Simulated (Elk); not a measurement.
Crystal: Si.

```
CELL_PARAMETERS angstrom
3.83132 0.00000 0.00000
-1.91566 3.31802 0.00000
0.00000 0.00000 6.33262
ATOMIC_POSITIONS crystal
Si 0.66667 0.33333 0.93699
Si 0.33333 0.66667 0.43699
Si 0.66667 0.33333 0.56301
Si 0.33333 0.66667 0.06301
```

This isn't the form of Si at room conditions, which is diamond.

Base run:

| Property | Result |
| --- | --- |
| Program | Elk 11.2.3 (patched build) |
| Functional | TB-mBJ |
| Potentials or basis | APW+lo |
| rgkmax | 8 |
| k mesh | 8 × 8 × 4 |
| Occupations | fermi-dirac, width 0.05 eV |
| Spin | no spin polarisation |

Its results: band gap on the k mesh 1.07 eV, indirect (least direct gap 1.78 eV).

Q: The run is repeated on the same cell with these changes: functional from TB-mBJ to PBEsol. What comes out?

A: Band gap on the k mesh 0.31 eV, indirect (least direct gap 0.95 eV).

Caveats: some core charge leaks from the spheres; this is a model potential without an energy functional, so only levels have meaning (some runs).

Wall time of the runs with 4 atoms in the input: PBEsol band structure, 10 s; TB-mBJ band structure, 24 s. They ran on 8 threads of AMD EPYC 9R45 (Zen 5). Launch command: `OMP_NUM_THREADS=8 elk`. The times give a sense of scale, and aren't a controlled comparison. The hosts were shared with other jobs, which can slow a run.
